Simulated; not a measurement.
# CsLuS2 (P6_3/mmc): the band gap by level of theory

All numbers come from a plane-wave code. The values are computed, non-magnetic, and not measurements.

The cell is an 8-atom cell of CsLuS2 (P6_3/mmc) from a materials database; cell and atoms were relaxed with r2SCAN. It is hexagonal, P6_3/mmc (No. 194); conventional cell a = 3.998 Å, c = 16.040 Å, 27.75 Å³ an atom. Cs has 6 S at 3.46 Å; Lu has 6 S at 2.72 Å; S has 3 Lu at 2.72 Å and 3 Cs at 3.46 Å.

```cif
data_structure
_symmetry_space_group_name_H-M 'P6_3/mmc'
_symmetry_Int_Tables_number 194
_cell_length_a 3.9976
_cell_length_b 3.9976
_cell_length_c 16.0397
_cell_angle_alpha 90.000
_cell_angle_beta 90.000
_cell_angle_gamma 120.000
_cell_volume 221.99
loop_
_atom_site_label
_atom_site_type_symbol
_atom_site_symmetry_multiplicity
_atom_site_Wyckoff_symbol
_atom_site_fract_x
_atom_site_fract_y
_atom_site_fract_z
_atom_site_occupancy
Cs1 Cs 2 c 0.33333 0.66667 0.25000 1
Lu1 Lu 2 a 0.00000 0.00000 0.50000 1
S1 S 4 f 0.33333 0.66667 0.91049 1
```

Relaxed lattice by functional, symmetry kept:

| functional | k mesh | a (Å) | c (Å) | volume (Å³/atom) |
| --- | --- | --- | --- | --- |
| PBE | 6×6×2 | 4.027 | 16.042 | 28.16 |
| r2SCAN | 6×6×2 | 3.998 | 16.040 | 27.75 |

On this one geometry the levels give:
```
  level   k mesh  gap (eV)      kind  edges  least direct gap (eV)       rough cost
    PBE  12×12×2      2.13  indirect  Γ → M                   2.87  60 core-seconds
PBE+SOC  12×12×2      2.07  indirect  Γ → M                   2.80  10 core-minutes
 r2SCAN  12×12×2      2.51  indirect  Γ → M                   3.28  80 core-seconds
  HSE06    6×6×2      3.09  indirect  Γ → M                   3.88  19 core-minutes
   PBE0    6×6×2      3.78  indirect  Γ → M                   4.57  19 core-minutes
```
PBE: smearing of 0.02 eV; the others have fixed occupations.
Wave cutoffs: 420 eV, 500 eV (r2SCAN).
Costs come from shared machines and give only the order; PBE's includes the band path. The runs had 4 threads of Arm Neoverse V1, with other jobs on the host.

With HSE06 the valence top lies at Γ and the conduction bottom at M, 3.09 eV higher; the smallest vertical gap, at Γ, is 3.88 eV. Spin-orbit coupling changes the PBE gap by -0.054 eV, to 2.07 eV.

r2SCAN covers 40 % of the step from PBE to HSE06, while HSE06 needs about 14 times r2SCAN's rough cost (on a coarser mesh). For gaps to 0.1 eV, spin-orbit coupling (up to 0.074 eV on PBE's least or direct gap) is at the margin. All these functionals give a gap of the same kind, indirect.

r2SCAN (ground state on 6×6×2): The clamped-ion dielectric constant comes out as 4.88 along x and y, 4.37 along z. Born charges, averaged over directions: Cs +1.42, Lu +3.43, S -2.43 e.

Only the levels marked +SOC include spin-orbit coupling.
